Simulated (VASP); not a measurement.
# ZnO (P6_3/mmc) in VASP: a series of runs

The runs below take ZnO through single point, with HSE06.

Everything below comes from runs of VASP 6.6.1. Logs are shortened: lines on timing, memory, paths and dates and some standing lists are left out, and cuts for length are marked.

### Step 1. The structure

It takes space group P6_3/mmc (No. 194, hexagonal). The conventional cell has a = 3.288 Å, b = 3.288 Å, c = 7.130 Å, α = 90.00°, β = 90.00°, γ = 120.00°. Zn (site symmetry -6m2) has 3 O at 1.90 Å as nearest neighbours. Around O (site symmetry -6m2) lie 3 Zn at 1.90 Å.

Measurements of this composition are mostly on another form, of space group No. 186.

### Step 2. Single point, HSE06

File POSCAR:

```
ZnO
1.0
    3.2879671587      0.0000000000      0.0000000000
   -1.6439835793      2.8474630862      0.0000000000
    0.0000000000      0.0000000000      7.1304413500
Zn O
2 2
Direct
    0.0000000000      0.0000000000      0.2500000000
    0.0000000000      0.0000000000      0.7500000000
    0.6666666667      0.3333333333      0.7500000000
    0.3333333333      0.6666666667      0.2500000000
```

File INCAR.step1:

```
ALGO = Normal
EDIFF = 1E-5
ENCUT = 280
GGA = PE
ISIF = 2
ISMEAR = 0
LASPH = True
LCHARG = False
LREAL = False
LWAVE = True
NBANDS = 26
NELM = 100
NKRED = 1
PREC = Accurate
SIGMA = 0.01
```

File INCAR.step2:

```
ALGO = Normal
EDIFF = 1E-6
ENCUT = 280
GGA = PE
HFSCREEN = 0.2
ISIF = 2
ISMEAR = 0
ISTART = 1
LASPH = True
LCHARG = False
LHFCALC = True
LREAL = False
LWAVE = False
NBANDS = 26
NELM = 100
NKRED = 1
PREC = Accurate
PRECFOCK = Fast
SIGMA = 0.01
```

File KPOINTS:

```
k-points
0
Gamma
  5 5 2
```

Potentials or basis: VASP PAW PBE potentials, release 64 (Zn, O).

Launch:

```bash
> cat potpaw_PBE.64/Zn/POTCAR potpaw_PBE.64/O/POTCAR > POTCAR
> cp INCAR.step1 INCAR
> mpirun -np 1 vasp_std > vasp.out
> cp INCAR.step2 INCAR
> mpirun -np 1 vasp_std > vasp.out
```

OUTCAR:

```text
EDIFF = 1E-6
   ENCUT = 280
   GGA = PE
   HFSCREEN = 0.2
   ISIF = 2
   ISMEAR = 0
   ISTART = 1
   LASPH = True
   LHFCALC = True
   LREAL = False
   NELM = 100
   NKRED = 1
   PREC = Accurate
   PRECFOCK = Fast

 Found     10 irreducible k-points:

 Following reciprocal coordinates:
            Coordinates               Weight
  0.000000  0.000000  0.000000      1.000000
  0.200000 -0.000000  0.000000      6.000000
  0.400000 -0.000000  0.000000      6.000000
  0.200000  0.200000  0.000000      6.000000
  0.400000  0.200000  0.000000      6.000000
  0.000000  0.000000  0.500000      1.000000
   k-points           NKPTS =     10   k-points in BZ     NKDIM =     50   number of bands    NBANDS=     26
   number of dos      NEDOS =    301   number of ions     NIONS =      4
   total plane-waves  NPLWV =  12960
   dimension x,y,z NGX =    18 NGY =   18 NGZ =   40
   dimension x,y,z NGXF=    36 NGYF=   36 NGZF=   80
   ions per type =               2   2
   NGX,Y,Z   is equivalent  to a cutoff of   9.10,  9.10,  9.33 a.u.
   NGXF,Y,Z  is equivalent  to a cutoff of  18.20, 18.20, 18.65 a.u.
 SYSTEM =  unknown system
   PREC   = accura    normal or accurate (medium, high low for compatibility)
   ISTART =      1    job   : 0-new  1-cont  2-samecut
   ICHARG =      0    charge: 1-file 2-atom 10-const
   ISPIN  =      1    spin polarized calculation?
   LNONCOLLINEAR =      F non collinear calculations
   LSORBIT =      F    spin-orbit coupling
   LASPH  =      T    aspherical Exc in radial PAW
   ENCUT  =  280.0 eV  20.58 Ry    4.54 a.u.   4.49  4.49  9.73*2*pi/ulx,y,z
   NELM   =    100;   NELMIN=  2; NELMDL=  0     # of ELM steps
   EDIFF  = 0.1E-05   stopping-criterion for ELM
   LREAL  =      F    real-space projection
   EDIFFG = 0.1E-04   stopping-criterion for IOM
   NSW    =      0    number of steps for IOM
   IBRION =     -1    ionic relax: 0-MD 1-quasi-New 2-CG
   NFREE  =      0    steps in history (QN), initial steepest desc. (CG)
   ISIF   =      2    stress and relaxation
   ISYM   =      3    0-nonsym 1-usesym 2-fastsym
   POTIM  = 0.5000    time-step for ionic-motion
   TEBEG  =    0.0;   TEEND  =   0.0 temperature during run
   PSTRESS=    0.0 pullay stress
   NELECT =      36.0000    total number of electrons
   NUPDOWN=      -1.0000    fix difference up-down
   EMIN   =  10.00;   EMAX   =-10.00  energy-range for DOS
   EFERMI =   0.00;   METHOD = LEGACY
   ISMEAR =     0;   SIGMA  =   0.01  broadening in eV -4-tet -1-fermi 0-gaus
   EFERMI_NEDOS =   21; number of points for ismear=-14 and -15
   IALGO  =     38    algorithm
   IMIX   =      1    mixing-type and parameters
     AMIX     =   0.40;   BMIX     =  1.00
     AMIX_MAG =   1.60;   BMIX_MAG =  1.00
  volume/ion in A,a.u.               =      16.69       112.63
  Fermi-wavevector in a.u.,A,eV,Ry     =   1.332524  2.518105 24.158775  1.775620
  Thomas-Fermi vector in A             =   2.461452
   LORBIT       =      0    0 simple, 1 ext, 2 COOP (PROOUT), +10 PAW based schemes
   GGA     = PE    functional components
   LHFCALC =     T    Hartree Fock is set to
   PRECFOCK=fast      Normal, Fast or Accurate (Low or Medium for compatibility)
   ENCUT4O =  -1.0   cutoff for four orbital integrals eV
   NKREDX  =     1    reduce k-point grid by
   NKREDY  =     1    reduce k-point grid by
   NKREDZ  =     1    reduce k-point grid by
   AEXX    =    0.2500 exact exchange contribution
   HFSCREEN=    0.2000 screening length (either q_TF or 0.3 A-1)
   HFSCREENC=   0.2000 screening length for correlation (either q_TF or 0.3 A-1)
   ENCUTFOCK=  -1.0 apply spherical cutoff to Coloumb kernel
   IVDW    =     0    specifies the selected vdW correction
   LEPSILON=     F    determine dielectric tensor
   LRPA    =     F    only Hartree local field effects (RPA)
 non-spin polarized calculation
 Gauss-broadening in eV      SIGMA  =   0.01
  energy-cutoff  :      280.00
  volume of cell :       66.76
 maximum number of plane-waves:       733
 NGX is ok and might be reduce to    18
  NGX = 12; NGY = 12; NGZ = 28

 number of electron      36.0000058 magnetization

 Free energy of the ion-electron system (eV)
  ---------------------------------------------------
  ext. energy  EPLUGINS =         0.00000000
  ---------------------------------------------------
  free energy    TOTEN  =       -22.18869865 eV

  energy without entropy =      -22.18869865  energy(sigma->0) =      -22.18869865

 E-fermi :  -1.8714     XC(G=0):  -7.3416

 val. band max:       -1.9576060394   @ k =   0.0000   0.0000   0.0000
 cond. band min:       0.4185342966   @ k =   0.0000   0.0000   0.0000
 fundamental gap:      2.3761403360
 Fermi energy:        -1.8714172509

 k-point     1 :       0.0000    0.0000    0.0000
  band No.  band energies     occupation
      1     -21.0483      2.00000
      2     -20.9482      2.00000
      3      -8.9794      2.00000
      4      -8.9794      2.00000
      5      -8.9758      2.00000
      6      -8.9758      2.00000
[... 18 lines left out ...]
     25      12.9947      0.00000
     26      13.8513      0.00000

 k-point     2 :       0.2000   -0.0000    0.0000
  band No.  band energies     occupation
      1     -20.8679      2.00000
      2     -20.7993      2.00000
      3      -8.9604      2.00000
      4      -8.9409      2.00000
      5      -8.7260      2.00000
      6      -8.7158      2.00000
[... 18 lines left out ...]
     25      12.0459      0.00000
     26      13.6935      0.00000

 k-point     3 :       0.4000   -0.0000    0.0000
  band No.  band energies     occupation
      1     -20.5732      2.00000
      2     -20.5385      2.00000
      3      -8.6425      2.00000
      4      -8.6336      2.00000
      5      -8.2777      2.00000
      6      -8.2077      2.00000
[... 18 lines left out ...]
     25      11.9520      0.00000
     26      13.7976      0.00000

 k-point     4 :       0.2000    0.2000    0.0000
  band No.  band energies     occupation
      1     -20.6334      2.00000
      2     -20.5921      2.00000
      3      -8.7660      2.00000
      4      -8.7570      2.00000
      5      -8.2756      2.00000
      6      -8.2630      2.00000
[... 18 lines left out ...]
     25      11.2349      0.00000
     26      13.2846      0.00000

 k-point     5 :       0.4000    0.2000    0.0000
  band No.  band energies     occupation
      1     -20.4841      2.00000
      2     -20.4686      2.00000
      3      -8.4865      2.00000
      4      -8.4635      2.00000
      5      -8.2726      2.00000
      6      -8.1811      2.00000
[... 18 lines left out ...]
     25      11.2253      0.00000
     26      11.3984      0.00000

 k-point     6 :       0.0000    0.0000    0.5000
  band No.  band energies     occupation
      1     -20.9909      2.00000
      2     -20.9909      2.00000
      3      -8.9749      2.00000
      4      -8.9749      2.00000
      5      -8.9749      2.00000
      6      -8.9749      2.00000
[... 18 lines left out ...]
     25      13.3587      0.00000
     26      13.3587      0.00000

 [... further k-points ...]

------------------------ aborting loop because EDIFF is reached ----------------------------------------

  FORCE on cell =-STRESS in cart. coord.  units (eV):
  Direction    XX          YY          ZZ          XY          YZ          ZX
  --------------------------------------------------------------------------------------
  -------------------------------------------------------------------------------------
  Total      -13.4851471    -13.4851471    -13.0608466     -0.0000000      0.0000000     -0.0000000
  in kB     -323.6415592   -323.6415592   -313.4584093     -0.0000000      0.0000000     -0.0000000
  external PRESSURE =    -320.2471759 kB  Pullay stress =       0.0000000 kB

 VOLUME and BASIS-vectors are now :
 -----------------------------------------------------------------------------
  energy-cutoff  :      280.00
  volume of cell :       66.76
      direct lattice vectors                 reciprocal lattice vectors
     3.287967159  0.000000000  0.000000000     0.304139291  0.175594901  0.000000000
    -1.643983579  2.847463086  0.000000000     0.000000000  0.351189803  0.000000000
     0.000000000  0.000000000  7.130441350     0.000000000  0.000000000  0.140243773

 POSITION                                       TOTAL-FORCE (eV/Angst)
 -----------------------------------------------------------------------------------
      0.00000      0.00000      1.78261        -0.000000      0.000000      0.000000
      0.00000      0.00000      5.34783         0.000000     -0.000000     -0.000000
      1.64398      0.94915      5.34783         0.000000     -0.000000     -0.000000
     -0.00000      1.89831      1.78261        -0.000000      0.000000     -0.000000
 -----------------------------------------------------------------------------------
    total drift:                                0.000000     -0.000000      0.000000

  FREE ENERGIE OF THE ION-ELECTRON SYSTEM (eV)
  ---------------------------------------------------
  free  energy   TOTEN  =       -22.1886986521 eV

  energy  without entropy=      -22.1886986521  energy(sigma->0) =      -22.18869865
```

Run time: 5.2 min. Hardware: 1 thread of AMD EPYC 9R45 (Zen 5), shared host; peak memory 0.21 GiB.

The run converged, but a check on its numbers failed (symmetry, net force, bounds or a known fault of this set-up), so they aren't taken as properties of the crystal.

Caveat: the k mesh is coarse (spacing up to 0.44 Å⁻¹), so the values aren't converged, least of all with exact exchange; the cutoff lies under the usual one of these potentials, so the numbers hold a large basis-set error; the pressure on the cell as given is tens of GPa; the PAW data sets were made with another functional, which shifts forces and pressure a little.

### Step 3. Single point, HSE06

POSCAR is that of step 2.

INCAR.step1: that of step 2 with these lines changed.

```diff
@@ -2,3 +2,3 @@
 EDIFF = 1E-5
-ENCUT = 280
+ENCUT = 400
 GGA = PE
```

INCAR.step2: that of step 2 with these lines changed.

```diff
@@ -2,3 +2,3 @@
 EDIFF = 1E-6
-ENCUT = 280
+ENCUT = 400
 GGA = PE
```

File KPOINTS:

```
k-points
0
Gamma
  4 4 2
```

Potentials or basis: VASP PAW PBE potentials, release 64 (Zn, O).

Launch:

```bash
> cat potpaw_PBE.64/Zn/POTCAR potpaw_PBE.64/O/POTCAR > POTCAR
> cp INCAR.step1 INCAR
> mpirun -np 1 vasp_std > vasp.out
> cp INCAR.step2 INCAR
> mpirun -np 1 vasp_std > vasp.out
```

OUTCAR:

```text
EDIFF = 1E-6
   ENCUT = 400
   GGA = PE
   HFSCREEN = 0.2
   ISIF = 2
   ISMEAR = 0
   ISTART = 1
   LASPH = True
   LHFCALC = True
   LREAL = False
   NELM = 100
   NKRED = 1
   PREC = Accurate
   PRECFOCK = Fast

 Found      8 irreducible k-points:

 Following reciprocal coordinates:
            Coordinates               Weight
  0.000000  0.000000  0.000000      1.000000
  0.250000  0.000000  0.000000      6.000000
  0.500000  0.000000  0.000000      3.000000
  0.250000  0.250000  0.000000      6.000000
  0.000000  0.000000  0.500000      1.000000
  0.250000  0.000000  0.500000      6.000000
   k-points           NKPTS =      8   k-points in BZ     NKDIM =     32   number of bands    NBANDS=     26
   number of dos      NEDOS =    301   number of ions     NIONS =      4
   total plane-waves  NPLWV =  27648
   dimension x,y,z NGX =    24 NGY =   24 NGZ =   48
   dimension x,y,z NGXF=    48 NGYF=   48 NGZF=   96
   ions per type =               2   2
   NGX,Y,Z   is equivalent  to a cutoff of  12.13, 12.13, 11.19 a.u.
   NGXF,Y,Z  is equivalent  to a cutoff of  24.27, 24.27, 22.38 a.u.
 SYSTEM =  unknown system
   PREC   = accura    normal or accurate (medium, high low for compatibility)
   ISTART =      1    job   : 0-new  1-cont  2-samecut
   ICHARG =      0    charge: 1-file 2-atom 10-const
   ISPIN  =      1    spin polarized calculation?
   LNONCOLLINEAR =      F non collinear calculations
   LSORBIT =      F    spin-orbit coupling
   LASPH  =      T    aspherical Exc in radial PAW
   ENCUT  =  400.0 eV  29.40 Ry    5.42 a.u.   5.36  5.36 11.63*2*pi/ulx,y,z
   NELM   =    100;   NELMIN=  2; NELMDL=  0     # of ELM steps
   EDIFF  = 0.1E-05   stopping-criterion for ELM
   LREAL  =      F    real-space projection
   EDIFFG = 0.1E-04   stopping-criterion for IOM
   NSW    =      0    number of steps for IOM
   IBRION =     -1    ionic relax: 0-MD 1-quasi-New 2-CG
   NFREE  =      0    steps in history (QN), initial steepest desc. (CG)
   ISIF   =      2    stress and relaxation
   ISYM   =      3    0-nonsym 1-usesym 2-fastsym
   POTIM  = 0.5000    time-step for ionic-motion
   TEBEG  =    0.0;   TEEND  =   0.0 temperature during run
[... 18 lines left out ...]
   ENCUT4O =  -1.0   cutoff for four orbital integrals eV
   NKREDX  =     1    reduce k-point grid by
   NKREDY  =     1    reduce k-point grid by
   NKREDZ  =     1    reduce k-point grid by
   AEXX    =    0.2500 exact exchange contribution
   HFSCREEN=    0.2000 screening length (either q_TF or 0.3 A-1)
   HFSCREENC=   0.2000 screening length for correlation (either q_TF or 0.3 A-1)
   ENCUTFOCK=  -1.0 apply spherical cutoff to Coloumb kernel
   IVDW    =     0    specifies the selected vdW correction
   LEPSILON=     F    determine dielectric tensor
   LRPA    =     F    only Hartree local field effects (RPA)
 non-spin polarized calculation
 Gauss-broadening in eV      SIGMA  =   0.01
  energy-cutoff  :      400.00
  volume of cell :       66.76
 maximum number of plane-waves:      1236
 NGX is ok and might be reduce to    24
  NGX = 12; NGY = 12; NGZ = 28

 number of electron      35.9999964 magnetization

 Free energy of the ion-electron system (eV)
  ---------------------------------------------------
  ext. energy  EPLUGINS =         0.00000000
  ---------------------------------------------------
  free energy    TOTEN  =       -21.74552305 eV

  energy without entropy =      -21.74552305  energy(sigma->0) =      -21.74552305

 E-fermi :  -1.8763     XC(G=0):  -7.3284

 val. band max:       -1.9262925718   @ k =   0.0000   0.0000   0.0000
 cond. band min:       0.5100063602   @ k =   0.0000   0.0000   0.0000
 fundamental gap:      2.4362989319
 Fermi energy:        -1.8763464292

 k-point     1 :       0.0000    0.0000    0.0000
  band No.  band energies     occupation
      1     -20.7617      2.00000
      2     -20.6762      2.00000
      3      -8.9677      2.00000
      4      -8.9677      2.00000
      5      -8.9539      2.00000
      6      -8.9539      2.00000
[... 163 lines left out ...]
     25      13.8918      0.00000
     26      13.8918      0.00000

 [... further k-points ...]

------------------------ aborting loop because EDIFF is reached ----------------------------------------

  FORCE on cell =-STRESS in cart. coord.  units (eV):
  Direction    XX          YY          ZZ          XY          YZ          ZX
  --------------------------------------------------------------------------------------
  -------------------------------------------------------------------------------------
  Total       -2.7251483     -2.7251483     -1.1236270     -0.0000000      0.0000000      0.0000000
  in kB      -65.4031619    -65.4031619    -26.9668827     -0.0000000      0.0000000      0.0000000
  external PRESSURE =     -52.5910689 kB  Pullay stress =       0.0000000 kB

 VOLUME and BASIS-vectors are now :
 -----------------------------------------------------------------------------
  energy-cutoff  :      400.00
  volume of cell :       66.76
      direct lattice vectors                 reciprocal lattice vectors
     3.287967159  0.000000000  0.000000000     0.304139291  0.175594901  0.000000000
    -1.643983579  2.847463086  0.000000000     0.000000000  0.351189803  0.000000000
     0.000000000  0.000000000  7.130441350     0.000000000  0.000000000  0.140243773

 POSITION                                       TOTAL-FORCE (eV/Angst)
 -----------------------------------------------------------------------------------
      0.00000      0.00000      1.78261         0.000000     -0.000000     -0.000000
      0.00000      0.00000      5.34783        -0.000000     -0.000000      0.000000
      1.64398      0.94915      5.34783        -0.000000     -0.000000     -0.000000
     -0.00000      1.89831      1.78261         0.000000      0.000000     -0.000000
 -----------------------------------------------------------------------------------
    total drift:                               -0.000000     -0.000000     -0.000001

  FREE ENERGIE OF THE ION-ELECTRON SYSTEM (eV)
  ---------------------------------------------------
  free  energy   TOTEN  =       -21.7455230460 eV

  energy  without entropy=      -21.7455230460  energy(sigma->0) =      -21.74552305
```

OUTCAR.step1:

```text
EDIFF = 1E-5
   ENCUT = 400
   GGA = PE
   ISIF = 2
[... 289 lines left out ...]
      0.00000      0.00000      1.78261        -0.000000      0.000000     -0.000000
      0.00000      0.00000      5.34783         0.000000     -0.000000     -0.000000
      1.64398      0.94915      5.34783         0.000000     -0.000000      0.000000
     -0.00000      1.89831      1.78261        -0.000000      0.000000     -0.000000
 -----------------------------------------------------------------------------------
    total drift:                               -0.000000      0.000000     -0.000000

  FREE ENERGIE OF THE ION-ELECTRON SYSTEM (eV)
  ---------------------------------------------------
  free  energy   TOTEN  =       -16.9600330390 eV

  energy  without entropy=      -16.9600330390  energy(sigma->0) =      -16.96003304
```

It took 2.5 min on 1 thread of AMD EPYC 9R45 (Zen 5), shared host; peak memory 0.24 GiB.

These settings aren't checked as converged: the numbers below hold their error.

What came out:

* Free energy: -21.7455 eV
* Band gap on the k mesh: 2.44 eV, direct

Caveat: the k mesh is coarse (spacing up to 0.55 Å⁻¹), so the values aren't converged, least of all with exact exchange; the cutoff is under 1.25 times the usual one of these potentials, so pressure, stress and relaxed cells hold a basis-set (Pulay) error; the PAW data sets were made with another functional, which shifts forces and pressure a little.

### Step 4. Single point, HSE06

POSCAR is that of step 3.

INCAR.step1: that of step 3 with these lines changed.

```diff
@@ -2,3 +2,3 @@
 EDIFF = 1E-5
-ENCUT = 400
+ENCUT = 460
 GGA = PE
```

INCAR.step2: that of step 3 with these lines changed.

```diff
@@ -2,3 +2,3 @@
 EDIFF = 1E-6
-ENCUT = 400
+ENCUT = 460
 GGA = PE
```

KPOINTS is that of step 3.

Launch:

```bash
> cat potpaw_PBE.64/Zn/POTCAR potpaw_PBE.64/O/POTCAR > POTCAR
> cp INCAR.step1 INCAR
> mpirun -np 1 vasp_std > vasp.out
> cp INCAR.step2 INCAR
> mpirun -np 1 vasp_std > vasp.out
```

It took 3.4 min on 1 thread of AMD EPYC 9R45 (Zen 5), shared host; peak memory 0.24 GiB.

The run converged, but some of its settings lie outside the range that counts as converged, so its numbers aren't taken as properties of the crystal.

Results:

| Property | Result |
| --- | --- |
| Free energy | -21.7057 eV |
| Pressure | -2.7 GPa |
| Band gap on the k mesh | 2.43 eV, direct |

Caveat: the k mesh is coarse (spacing up to 0.55 Å⁻¹), so the values aren't converged, least of all with exact exchange; the cutoff is under 1.25 times the usual one of these potentials, so pressure, stress and relaxed cells hold a basis-set (Pulay) error; the PAW data sets were made with another functional, which shifts forces and pressure a little.
